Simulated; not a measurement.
## Bands of NiHg

```yaml
crystal:
  lattice:
    - [2.98500, 0.00000, 0.00000]
    - [0.00000, 2.98500, 0.00000]
    - [0.00000, 0.00000, 3.14000]
  atoms:
    - { symbol: Ni, position: [0.50000, 0.50000, 0.50000] }
    - { symbol: Hg, position: [0.00000, 0.00000, 0.00000] }
```

Atom numbers follow the list: Ni1, Hg2.

The cell comes from COD entry 7221171, which wasn't checked; take it as a given geometry.

No spin–orbit coupling, which matters for the heavy atoms here.

Computed with DFT, PBE, all-electron LAPW, scalar-relativistic.

The runs use a Γ-centred 11×11×11 k mesh, Fermi–Dirac smearing of 0.05 eV, basis error target 0.25 meV/atom, spin-polarised from start moments Ni1 1.5 μB (the moments died away, and the run ended non-magnetic).

Points in fractions of the reciprocal vectors of this cell: Γ (0, 0, 0), X (0, 0.5, 0), M (0.5, 0.5, 0), Z (0, 0, 0.5), R (0, 0.5, 0.5), A (0.5, 0.5, 0.5). The path joins them by straight lines in the order Γ–X–M–Γ–Z–R–A–Z–X; legs that retrace an earlier one aren't tabulated. Energies are in eV from the Fermi level.

Q: Metal or insulator at this level of theory?

A: No gap opens: metallic or semimetallic.

Q: Tabulate bands 28 to 34, counted from the lowest band of the run, along the path.

A: 
| k (1/Å) | point | band 28 | band 29 | band 30 | band 31 | band 32 | band 33 | band 34 |
| --- | --- | --- | --- | --- | --- | --- | --- | --- |
| 0.00 | Γ | -1.53 | -0.75 | -0.75 | -0.74 | 5.21 | 6.87 | 6.87 |
| 0.15 |  | -1.55 | -0.82 | -0.80 | -0.76 | 5.44 | 6.14 | 7.07 |
| 0.30 |  | -1.57 | -1.01 | -0.94 | -0.81 | 4.58 | 6.07 | 7.66 |
| 0.45 |  | -1.58 | -1.25 | -1.13 | -0.88 | 2.87 | 7.01 | 8.55 |
| 0.60 |  | -1.72 | -1.47 | -1.31 | -0.95 | 1.32 | 8.18 | 9.69 |
| 0.75 |  | -2.04 | -1.64 | -1.45 | -1.02 | 0.27 | 9.51 | 11.00 |
| 0.90 |  | -2.13 | -1.75 | -1.55 | -1.07 | -0.13 | 10.91 | 12.39 |
| 1.05 | X | -2.16 | -1.78 | -1.58 | -1.09 | -0.21 | 11.90 | 12.45 |
| 1.20 |  | -2.11 | -1.72 | -1.55 | -1.07 | -0.21 | 11.79 | 12.01 |
| 1.35 |  | -1.95 | -1.54 | -1.47 | -1.02 | -0.20 | 9.78 | 10.62 |
| 1.50 |  | -1.74 | -1.36 | -1.31 | -0.95 | -0.19 | 7.79 | 8.98 |
| 1.65 |  | -1.51 | -1.25 | -1.07 | -0.86 | -0.20 | 5.92 | 7.49 |
| 1.80 |  | -1.32 | -1.21 | -0.88 | -0.79 | -0.27 | 4.30 | 6.24 |
| 1.95 |  | -1.28 | -1.20 | -0.76 | -0.73 | -0.43 | 3.13 | 5.38 |
| 2.10 | M | -1.37 | -1.20 | -0.72 | -0.72 | -0.58 | 2.70 | 5.07 |
| 2.32 |  | -1.40 | -1.21 | -0.83 | -0.72 | -0.15 | 3.27 | 5.80 |
| 2.53 |  | -1.46 | -1.35 | -1.09 | -0.73 | 0.92 | 3.76 | 8.07 |
| 2.74 |  | -1.54 | -1.50 | -1.34 | -0.74 | 2.30 | 4.07 | 10.08 |
| 2.96 |  | -1.60 | -1.47 | -1.41 | -0.75 | 3.80 | 4.52 | 8.33 |
| 3.17 |  | -1.63 | -1.23 | -1.15 | -0.75 | 5.24 | 5.27 | 6.78 |
| 3.38 |  | -1.56 | -0.91 | -0.85 | -0.75 | 5.65 | 6.26 | 6.40 |
| 3.59 | Γ | -1.53 | -0.75 | -0.75 | -0.74 | 5.21 | 6.87 | 6.87 |
| 3.74 |  | -1.53 | -0.80 | -0.80 | -0.76 | 4.59 | 7.05 | 7.05 |
| 3.88 |  | -1.55 | -0.94 | -0.94 | -0.79 | 3.22 | 7.59 | 7.59 |
| 4.02 |  | -1.64 | -1.12 | -1.12 | -0.85 | 1.70 | 8.41 | 8.41 |
| 4.17 |  | -1.96 | -1.30 | -1.30 | -0.91 | 0.42 | 9.45 | 9.45 |
| 4.31 |  | -2.13 | -1.44 | -1.44 | -0.96 | -0.27 | 10.66 | 10.66 |
| 4.45 |  | -2.20 | -1.54 | -1.54 | -1.00 | -0.50 | 11.94 | 11.94 |
| 4.59 | Z | -2.23 | -1.57 | -1.57 | -1.01 | -0.55 | 12.84 | 12.84 |
| 4.74 |  | -2.18 | -1.55 | -1.52 | -1.00 | -0.54 | 11.45 | 12.02 |
| 4.89 |  | -2.04 | -1.48 | -1.37 | -0.96 | -0.52 | 9.41 | 10.27 |
| 5.04 |  | -1.85 | -1.40 | -1.18 | -0.90 | -0.48 | 7.39 | 8.58 |
| 5.20 |  | -1.65 | -1.35 | -0.99 | -0.84 | -0.46 | 5.51 | 7.05 |
| 5.35 |  | -1.50 | -1.38 | -0.83 | -0.79 | -0.47 | 3.89 | 5.77 |
| 5.50 |  | -1.58 | -1.41 | -0.75 | -0.73 | -0.57 | 2.75 | 4.87 |
| 5.65 | R | -1.65 | -1.44 | -0.73 | -0.70 | -0.66 | 2.33 | 4.54 |
| 5.80 |  | -1.88 | -1.40 | -0.66 | -0.36 | -0.36 | 2.32 | 4.54 |
| 5.95 |  | -2.22 | -1.29 | -0.66 | 0.36 | 0.41 | 2.31 | 4.55 |
| 6.10 |  | -2.48 | -1.14 | -0.65 | 1.28 | 1.35 | 2.31 | 4.58 |
| 6.25 |  | -2.67 | -0.95 | -0.64 | 2.34 | 2.35 | 2.42 | 4.69 |
| 6.40 |  | -2.80 | -0.78 | -0.63 | 2.48 | 3.48 | 3.60 | 4.90 |
| 6.55 |  | -2.87 | -0.69 | -0.59 | 2.74 | 4.61 | 4.82 | 5.24 |
| 6.70 | A | -2.90 | -0.67 | -0.56 | 2.93 | 5.29 | 5.29 | 5.48 |
| 6.91 |  | -2.70 | -0.70 | -0.63 | 2.46 | 4.05 | 5.06 | 5.55 |
| 7.12 |  | -2.30 | -0.84 | -0.77 | 1.48 | 2.26 | 5.38 | 6.31 |
| 7.34 |  | -1.95 | -1.15 | -0.87 | 0.53 | 0.86 | 6.22 | 7.32 |
| 7.55 |  | -1.74 | -1.51 | -0.93 | -0.28 | 0.00 | 7.46 | 8.68 |
| 7.76 |  | -1.87 | -1.62 | -0.95 | -0.95 | -0.40 | 9.09 | 10.35 |
| 7.97 |  | -2.13 | -1.58 | -1.40 | -0.99 | -0.53 | 11.11 | 11.93 |
| 8.19 | Z | -2.23 | -1.57 | -1.57 | -1.01 | -0.55 | 12.84 | 12.84 |
| 8.39 |  | -2.16 | -1.52 | -1.49 | -0.98 | -0.48 | 10.62 | 12.05 |
| 8.60 |  | -1.97 | -1.43 | -1.35 | -0.88 | 0.02 | 7.68 | 11.10 |
| 8.81 |  | -1.76 | -1.49 | -1.29 | -0.76 | 1.51 | 4.94 | 10.59 |
| 9.02 |  | -1.70 | -1.55 | -1.30 | -0.77 | 2.15 | 4.17 | 10.68 |
| 9.22 |  | -1.92 | -1.56 | -1.38 | -0.92 | 0.53 | 6.74 | 11.37 |
| 9.43 |  | -2.09 | -1.72 | -1.51 | -1.05 | -0.12 | 9.64 | 12.01 |
| 9.64 | X | -2.16 | -1.78 | -1.58 | -1.09 | -0.21 | 11.90 | 12.45 |

The run behind this (2 atoms in its input) took 2.6 min of wall time on one thread of Intel Xeon Platinum 8559C (Emerald Rapids). Command: `dft run input.yaml --threads 1 --pin off --max-ram 3072MiB --backend cpu --events-out ev --progress --plain --runs-dir out`. The host was shared, and the program was a development build.
